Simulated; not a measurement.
# LiBr (Fm-3m): gap against strain (isotropic on every length)

A 2-atom cell of LiBr started from a crystallographic database, relaxed with r2SCAN, then strained (isotropic on every length; changes of length per length, axes as in the cell below) with the atoms relaxed again within the symmetry that is left. It is cubic, Fm-3m (No. 225); a = 5.479 Å in the conventional setting, 20.56 Å³ an atom. Around Li lie 6 Br at 2.74 Å; around Br lie 6 Li at 2.74 Å. The values are computed, spin-unpolarised, and not measurements.

```xyz
2
Lattice="0.0000 2.7395 2.7395 2.7395 0.0000 2.7395 2.7395 2.7395 0.0000" Properties=species:S:1:pos:R:3 pbc="T T T"
Li    0.0000    0.0000    0.0000
Br    2.7395    2.7395    2.7395
```

Gaps are the least over each mesh (PBE 8×8×8, r2SCAN 8×8×8, HSE06 6×6×6 when unstrained) and the special points, which keep their unstrained names; stress is the change from the unstrained cell, compression positive.

| strain (%) | gap, PBE (eV) | gap, r2SCAN (eV) | gap, HSE06 (eV) | edges, HSE06 | mean stress, r2SCAN (GPa) | energy rise, r2SCAN (meV/atom) |
| --- | --- | --- | --- | --- | --- | --- |
| -2.9 | 5.406 | 6.343 | 6.658 | Γ–K (0.22) → Γ | +3.00 | 15.2 |
| 0.0 | 4.985 | 5.877 | 6.209 | Γ–K (0.22) → Γ | 0.00 | 0.0 |
| +1.02 | 4.855 | 5.732 | 6.069 | Γ–K (0.22) → Γ | -0.80 | 1.6 |
| +2.62 | 4.665 | 5.521 | 5.866 | Γ–K (0.21) → Γ | -1.83 | 10.0 |

Task: Estimate the row for a strain of +4.86 %.

Result:

| strain (%) | gap, PBE (eV) | gap, r2SCAN (eV) | gap, HSE06 (eV) | edges, HSE06 | mean stress, r2SCAN (GPa) | energy rise, r2SCAN (meV/atom) |
| --- | --- | --- | --- | --- | --- | --- |
| +4.86 | 4.429 | 5.258 | 5.611 | Γ–K (0.21) → Γ | -2.90 | 32.1 |

Between zero and the nearest strains the slope of the HSE06 gap against strain is -0.155 eV per percent for negative and -0.137 for positive strain.

The runs are scalar-relativistic, without spin-orbit coupling.

Where an edge lies off the special points, it is a point of the mesh or the k point where a search put PBE's edge or least direct gap, reused for the other functionals, whose own edges may lie a little apart.

The meshes of the hybrids are coarse, so their gaps aren't converged to the digits shown.

Wall-clock times with 2 atoms in the input: PBE single point (5 runs), 0.43 to 0.55 s each; r2SCAN single point (5 runs), 0.84 to 1.1 s each; HSE06 single point (5 runs), 13 to 19 s each. They ran on 4 threads of Arm Neoverse V1 or Intel Xeon Platinum 8375C (Ice Lake). Launch command: `dft run input.yaml --threads 4 --pin off --max-ram 5529MiB --backend cpu --events-out ev --progress --plain --runs-dir out`. This isn't a like-for-like benchmark. The hosts were shared, so the times are rough. The program was a development build.
